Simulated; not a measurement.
Rigid cleavage in HfO$_{2}$

All numbers below come from DFT PBE, scalar-relativistic, plane waves, PAW. Settings: plane waves to 420 eV, k-mesh 6×6×3 (Γ-centred), Gaussian smearing 0.05 eV. Spin–orbit coupling is left out, which matters for the heavy elements here. No spin polarisation. Energies are free energies at this smearing, counted from the undisturbed cell; pressure is positive in compression.

Reference structure (as given, not relaxed at this level; it stands at -2.5 GPa; this fluorite-type form isn't the usual structure):

```
Hf O
1.0
    -2.55750   -2.55750    0.00000
     2.55750   -2.55750    0.00000
     0.00000    0.00000   10.23000
Hf O
4 8
Direct
  0.00000 0.00000 0.93750
  0.50000 0.50000 0.18750
  0.00000 0.00000 0.43750
  0.50000 0.50000 0.68750
  0.50000 0.00000 0.06250
  0.00000 0.50000 0.31250
  0.50000 0.00000 0.56250
  0.00000 0.50000 0.81250
  0.50000 0.00000 0.31250
  0.00000 0.50000 0.56250
  0.50000 0.00000 0.81250
  0.00000 0.50000 0.06250
```

The cut lies on the cell's a–b face, a (0 0 1) plane (indices in the standard cell, whose axes needn't be the Cartesian ones shown) of area 13.08 Å², between layers 1.28 Å apart. Vector c is lengthened by d along the normal with the atoms' Cartesian places fixed: one unrelaxed cut a cell.

Task: Over the sampled range (-0.30 to 6.00), is the undisturbed cell the lowest point?

Result: Yes, every other sampled point lies higher.

Task: Does the gap on the k-mesh survive along the scan?

Result: It is 3.72 eV in the undisturbed cell and reads zero at d (Å) = 1.00, 1.50, 2.00, 3.00, 4.50, 6.00. Where the gap reads zero the k-mesh, chosen for the insulator, is on the coarse side.

The scan:

```csv
d (Å),energy (J/m²)
-0.30,1.38
-0.15,0.30
0.00,0.00
0.25,0.80
0.50,2.62
0.75,4.83
1.00,6.76
1.50,9.49
2.00,10.95
3.00,11.88
4.50,12.16
6.00,12.26
```

Cost: 12 of the runs behind this (PBE single point; inputs of 12 atoms) needed 5.7 to 33 s of wall time each (median 15 s), on 2 threads of Arm Neoverse V2 or Intel Xeon Platinum 8488C (Sapphire Rapids). Launch command: `dft run input.yaml --threads 2 --pin off --max-ram 5120MiB --backend cpu --events-out ev --progress --plain --runs-dir out`. The hosts were shared, so the times are rough. The program was a development build.
